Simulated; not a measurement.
**FePt3: equilibrium cell**

Method: plane-wave DFT with PAW (420 eV, 500 eV for r²SCAN). Each run relaxes cell and atoms to zero pressure from this start:

```
Fe Pt
1.0
     3.86400    0.00000    0.00000
     0.00000    3.86400    0.00000
     0.00000    0.00000    3.86400
Fe Pt
1 3
Direct
  0.00000 0.00000 0.00000
  0.00000 0.50000 0.50000
  0.50000 0.00000 0.50000
  0.50000 0.50000 0.00000
```

| Property | Result |
| --- | --- |
| Γ-centred k-mesh | 12×12×12 |
| occupation rule | Gaussian smearing, 0.1 eV |
| list of starting moments (μB, in atom order) | 3.6 0.42 0.42 0.42 |
| check for lower electronic states after the SCF | on |

Lengths are those of the conventional cell, space group Pm-3m.

Question: Order by relaxed volume, smallest first.
A. LDA
B. PBEsol
C. PBE
D. r2SCAN

Answer: A (14.01 Å³/atom), B (14.37 Å³/atom), D (14.71 Å³/atom), C (14.97 Å³/atom).

```csv
functional,a (Å),volume (Å³/atom),gap on mesh (eV)
LDA,3.827,14.01,metal
PBEsol,3.859,14.37,metal
PBE,3.912,14.97,metal
r2SCAN,3.889,14.71,metal
```

Wall times with 4 atoms in the input: PBEsol cell relaxation, 67 s; PBE cell relaxation, 83 s; LDA cell relaxation, 90 s; r2SCAN cell relaxation, 3.4 min. They ran on one thread of Intel Xeon 6975P-C (Granite Rapids). Each time covers all that its run computed. The hosts were shared, and the program was a development build.
